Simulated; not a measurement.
Crystal: VS2.

```
CELL_PARAMETERS angstrom
3.26967 0.00000 0.00000
-1.63483 2.83161 0.00000
0.00000 0.00000 5.93307
ATOMIC_POSITIONS crystal
V 0.00000 0.00000 0.00000
S 0.33333 0.66667 0.23938
S 0.66667 0.33333 0.76062
```

The cell is a database's computed one.

- Program: an electronic-structure code
- Task: relaxation of cell and atoms
- Functional: PBEsol
- Potentials or basis: built-in PAW
- Cutoff: 420 eV (not typed: the program's choice for these potentials)
- k mesh: 9 × 9 × 5
- Occupations: fermi-dirac, width 0.05 eV
- Spin: collinear spin, ferromagnetic start
- Starting moments: [2.0, 0.0, 0.0] μB

At the start: volume 18.31 Å³/atom.

Problem. Where does the relaxation end?

Solution. It ends after 7 steps and the volume is 16.25 Å³/atom (-11.2 %); space group P-3m1 (No. 164, to 0.05 Å); moment 0.00 μB per cell.

The path:
```tsv
step	energy change (eV)	largest force (eV/Å)	volume (Å³)
1	0.0000	0.0514	54.93
2	-0.1044	0.5454	49.16
3	-0.1240	0.1622	49.38
4	-0.1266	0.0019	49.00
5	-0.1268	0.0051	48.77
6	-0.1268	0.0002	48.75
7	-0.1260	0.0006	48.75
```

Final structure:
```
CELL_PARAMETERS angstrom
3.12736 0.00000 0.00000
-1.56368 2.70837 0.00000
0.00000 0.00000 5.75577
ATOMIC_POSITIONS crystal
V 0.00000 0.00000 0.00000
S 0.33333 0.66667 0.25438
S 0.66667 0.33333 0.74562
```

Caveat: the plane-wave basis is chosen anew once the cell has moved, so the energies of steps on either side of that aren't comparable; this functional lacks dispersion, which binds the layers, so the pressure and a relaxed spacing across them are unreliable; the PAW data sets come from PBE, with cores solved anew for the run's functional, which leaves a small shift of forces and pressure; the starting moments weren't kept.

Cost: the PBEsol cell relaxation behind this (3 atoms in its input) took 23 s of wall time on 2 threads of Intel Xeon Platinum 8175M (Skylake/Cascade Lake), with a peak memory of 0.44 GiB. The command was `dft run input.yaml --threads 2 --pin off --max-ram 5632MiB --backend cpu --events-out ev --progress --plain --runs-dir out`. The host was shared, and the program was a development build.
